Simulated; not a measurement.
Input deck for the program, then the block of the output on the nuclei.

The cell is a COD entry (perhaps calculated rather than measured), atoms as given.

```yaml
crystal:
  lattice:
    - [-5.1085, 3.97895, 2.47825]
    - [5.1085, -3.97895, 2.47825]
    - [5.1085, 3.97895, -2.47825]
  atoms:
    - { symbol: Si, position: [0.8566, 0.60183, 0.45843] }
    - { symbol: Si, position: [0.1434, 0.39817, 0.54157] }
    - { symbol: Si, position: [0.8566, 0.89817, 0.75477] }
    - { symbol: Si, position: [0.1434, 0.10183, 0.24523] }
    - { symbol: O, position: [0.87536, 0.7641, 0.26992] }
    - { symbol: O, position: [0.49418, 0.60544, 0.73008] }
    - { symbol: O, position: [0.87536, 0.10544, 0.61126] }
    - { symbol: O, position: [0.49418, 0.2641, 0.38874] }
    - { symbol: O, position: [0.9661, 0.79157, 0.67453] }
    - { symbol: O, position: [0.11704, 0.29157, 0.32547] }
    - { symbol: O, position: [0.09431, 0.59431, 0.5] }
    - { symbol: O, position: [0.09431, 0.09431, 0.0] }
kpoints:
  mp_grid: { grid: [5, 5, 5] }
scf:
  occupations: { method: fermi_dirac, width: 0.02 }
hamiltonian:
  xc: pbe
  pseudopotentials: { kind: paw, frozen_core: stored }
output:
  forces: true
  stress: true
  populations: true
  efg: { quadrupole_moments_barn: { O: -0.02558 } }
  write_density: true
  write_potential: true
  elf: true
  volumetric_format: npy
```

```sh
dft run input.yaml --threads 1 --pin off --max-ram 3072MiB --backend cpu --events-out ev --progress --plain --runs-dir out
```

Of the output, the block on the nuclei alone is shown; the set-up, the SCF iterations, energies, forces and stress are cut. One atom of each set with nearly equal values is shown.

```
--- PAW observables at the nuclei: V_zz in 10²¹ V/m², potentials from the cell's mean, atoms counted from 1 ---
  atom   1  Si V_zz =    +0.662135   η = 0.8621   by run symmetry: allowed
            electrostatic potential = -1352.195571 V   contact ρ = none
  atom   5  O  V_zz =    +9.075409   η = 0.3407   by run symmetry: allowed   C_q = -5.6133 MHz
            electrostatic potential = -616.527118 V   contact ρ = none
  atom   9  O  V_zz =    +9.201047   η = 0.2663   by run symmetry: allowed   C_q = -5.6910 MHz
            electrostatic potential = -616.534343 V   contact ρ = none
  atom  11  O  V_zz =    +9.832668   η = 0.1773   by run symmetry: allowed   C_q = -6.0817 MHz
            electrostatic potential = -616.495288 V   contact ρ = none
```

The run took 9.1 s of wall time (8.9 s of CPU time) and 0.51 GiB at its peak, on 1 thread of AMD EPYC 9R45 (Zen 5) (x86_64; 16 cores open to the job, memory cap 3.0 GiB, no GPU), a shared host with a load of 0.2 a core.

The largest force is 0.4 eV/Å, so the atoms aren't at the calculated equilibrium and relaxing them would move these values.
